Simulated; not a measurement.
What strain does to CdCl2 (R-3m)

A 3-atom cell of CdCl2 started from a crystallographic database, relaxed with r2SCAN+rVV10. It is trigonal, R-3m (No. 166); conventional cell a = 3.833 Å, c = 17.462 Å, 24.68 Å³ an atom. Cd has 6 Cl at 2.64 Å; Cl has 3 Cd at 2.64 Å.

The axes x, y and z are those of this cell:
```
CELL_PARAMETERS angstrom
1.91643 1.10645 5.82054
-1.91643 1.10645 5.82054
0.00000 -2.21291 5.82054
ATOMIC_POSITIONS crystal
Cd 0.00000 0.00000 0.00000
Cl 0.25113 0.25113 0.25113
Cl 0.74887 0.74887 0.74887
```

Unstrained: The PBE gap is indirect, 3.519 eV (F to Γ), below the direct gap of 3.728 eV at Γ. r2SCAN gives an indirect gap of 4.163 eV, from F to Γ; the least direct gap is 4.382 eV at Γ. HSE06 gives an indirect gap of 4.921 eV, from F to Γ; the least direct gap is 5.132 eV at Γ. Meshes: PBE 8×8×8, r2SCAN 8×8×8, HSE06 6×6×6. Strains are changes of length per length, and xy shears are angles. After each strain the atoms were relaxed again with r2SCAN+rVV10 in this cell and within any symmetry left, so distortions that break it or need a larger cell weren't tested; points keep the names that they have in the unstrained zone. Calculated for a static, non-magnetic cell.

Changes of the least gap in eV (an overlap counts as a negative gap):
```tsv
strain	volume change (%)	space group	PBE	r2SCAN	HSE06
xy shear, engineering strain (angle) +3.68 %	0.0	P-1	-0.018	-0.020	-0.021
uniaxial +5.0 % along x	+5.0	C2/m	-0.160	-0.176	-0.170
uniaxial +0.71 % along z	+0.7	R-3m	+0.016	+0.016	+0.016
epitaxial +0.9 % in the xy plane, free normal strain -1.02 %	+0.8	R-3m	-0.071	-0.075	-0.073
```

Xy shear, engineering strain (angle) +3.68 %. HSE06: the gap goes from 4.921 to 4.900 eV (-0.021 eV); the F points, equivalent before, split by 31 meV, and the valence top lies at those like (0, 1/2, 1/2). Stress change with PBE, compression positive: xx 0.00, yy +0.05, zz +0.01, xy -0.63, xz +0.06 GPa.

Uniaxial +5.0 % along x, other directions held. HSE06: the gap goes from 4.921 to 4.751 eV (-0.170 eV). Stress change with PBE, compression positive: xx -2.61, yy -1.20, zz -0.68, yz +0.08 GPa.

Uniaxial +0.71 % along z, other directions held. HSE06: the gap goes from 4.921 to 4.937 eV (+0.016 eV). Stress change with PBE, compression positive: xx -0.10, yy -0.10, zz -0.18 GPa.

Epitaxial +0.9 % in the xy plane, free normal strain -1.02 %. HSE06: the gap goes from 4.921 to 4.848 eV (-0.073 eV). Stress change with PBE, compression positive: xx -0.61, yy -0.61, zz -0.02 GPa.

The runs are scalar-relativistic, without spin-orbit coupling.

Wall-clock times with 3 atoms in the input: PBE single point (5 runs), 1.7 to 6.6 s each; r2SCAN single point (5 runs), 4.3 to 15 s each; HSE06 single point (5 runs), 89 s to 3 min each. They ran on 4 threads of Arm Neoverse V1. Launch command: `dft run input.yaml --threads 4 --pin off --max-ram 4608MiB --backend cpu --events-out ev --progress --plain --runs-dir out`. Each time covers all that its run computed. The hosts were shared, so the times are rough. The program was a development build.
